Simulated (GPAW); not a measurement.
A calculation with GPAW 26.7.0 of TiPt (cli, structure from a P1 CIF):

File TiPt.cif:

```cif
data_TiPt
_cell_length_a 3.19200000
_cell_length_b 3.19200000
_cell_length_c 3.19200000
_cell_angle_alpha 90.00000000
_cell_angle_beta 90.00000000
_cell_angle_gamma 90.00000000
_space_group_name_H-M_alt 'P1'
_space_group_name_Hall 'P 1'
_space_group_IT_number 1
loop_
_space_group_symop_operation_xyz
'x,y,z'
loop_
_atom_site_label
_atom_site_type_symbol
_atom_site_symmetry_multiplicity
_atom_site_Wyckoff_symbol
_atom_site_fract_x
_atom_site_fract_y
_atom_site_fract_z
_atom_site_occupancy
Pt1 Pt 1 a 0.0000000000 0.0000000000 0.0000000000 1
Ti1 Ti 1 a 0.5000000000 0.5000000000 0.5000000000 1
```

Potentials or basis: GPAW PAW data sets (gpaw-data 1.2.1), pw.

Run with:

```sh
$ OMP_NUM_THREADS=1 gpaw run TiPt.cif -p 'mode=PW(600),xc=PBE,kpts={size:(8,8,8),gamma:True},occupations={name:fermi-dirac,width:0.05},nbands=27,convergence={density:1e-05,energy:1e-05},maxiter=150,txt=gpaw.txt' --properties efs -w gs.gpw
```

**Question.** Write the same calculation in another form: ASE script, structure typed inline.

**Answer.** As run:

run.py

```python
from ase import Atoms
from ase.dft.bandgap import bandgap
from ase.io import write
from ase.units import Bohr, GPa
from gpaw import GPAW, PW
from gpaw.elf import elf_from_dft_calculation

atoms = Atoms(['Pt', 'Ti'],
              cell=[[3.192, 0.0, 0.0],
                    [0.0, 3.192, 0.0],
                    [0.0, 0.0, 3.192]],
              scaled_positions=[[0.0, 0.0, 0.0],
                                [0.5, 0.5, 0.5]],
              pbc=True)

calc = GPAW(mode=PW(600),
            xc='PBE',
            kpts={'size': (8, 8, 8), 'gamma': True},
            occupations={'name': 'fermi-dirac', 'width': 0.05},
            nbands=27,
            convergence={'density': 1e-05, 'energy': 1e-05},
            maxiter=150,
            txt='gpaw.txt')
atoms.calc = calc
energy = atoms.get_potential_energy()
forces = atoms.get_forces()
stress = atoms.get_stress()
calc.write('gs.gpw')
write('result.traj', atoms)
print(f'Energy: {energy:.6f} eV')
print('Forces (eV/A):')
print(forces.round(4))
print('Stress (GPa):', (stress / GPa).round(3))
print('Fermi level:', round(calc.get_fermi_level(), 4), 'eV')
print(f'Gap: {bandgap(calc)[0]:.4f} eV, direct: {bandgap(calc, direct=True)[0]:.4f} eV')

# fields on the real-space grid
write('density.cube', atoms, data=calc.get_pseudo_density() * Bohr**3)
write('potential.cube', atoms, data=calc.get_electrostatic_potential())
write('elf.cube', atoms, data=elf_from_dft_calculation(calc).data)
```

Potentials or basis: GPAW PAW data sets (gpaw-data 1.2.1), pw.

Launch:

```sh
$ OMP_NUM_THREADS=1 python run.py
```

Both were run:

|  | cli, structure from a P1 CIF | ASE script, structure typed inline |
| --- | --- | --- |
| Pressure | -2.0 GPa | -2.0 GPa |
| Band gap on the k mesh | none (metal or under the smearing width) | none (metal or under the smearing width) |

Keys that steer only the numerical path or the files written may differ.

Run times: two timed runs behind this (PBE single point; inputs of 2 atoms) took 15 s of wall time each, on one thread of Intel Xeon Platinum 8488C (Sapphire Rapids). The hosts were shared, so the times are rough.
